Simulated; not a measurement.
From formation energies to a reaction energy: Be2B

Method: DFT PBE, scalar-relativistic, plane waves, PAW. All cells share a 420 eV cutoff and Γ-centred k meshes spaced about 0.3 Å⁻¹ or finer (0.25 for metals, 2π included). No spin polarisation.

The zero of energy is the elements' standard structures at the same level; no fitted shifts are applied.

All energies are static (0 K, no zero-point motion).

A trial structure of Be2B (reached from: In2Au type (Fm-3m); relaxed: space group Fm-3m (No. 225), a = 4.569 Å) has a formation energy of 0.042 eV/atom. At its composition the lowest mixture among the elements and 2 reference phases computed alike (others may be missing) consists of these:

| phase | source | ΔE_f (eV/atom) |
| --- | --- | --- |
| B (solid) | element | 0.000 |
| Be4B (P4/nmm) | Materials Project | -0.016 |

**Question.** Write the balanced decomposition and find its energy per atom, per formula unit and per mole of formula units.

**Answer.** Balancing Be and B gives 2 Be2B → B + Be4B. The left side holds 6 atoms, and the products take 1/6 (B) and 5/6 (Be4B) of them. The mixture therefore lies at 1/6 × (0.000) + 5/6 × (-0.016) = -0.013 eV/atom. The reaction energy is -0.013 − (0.042) = -0.055 eV/atom. Times 3 atoms that is -0.165 eV per Be2B, and times 96.485 it is -16 kJ per mole of Be2B. Decomposition is downhill, so the trial structure is unstable against this mixture.
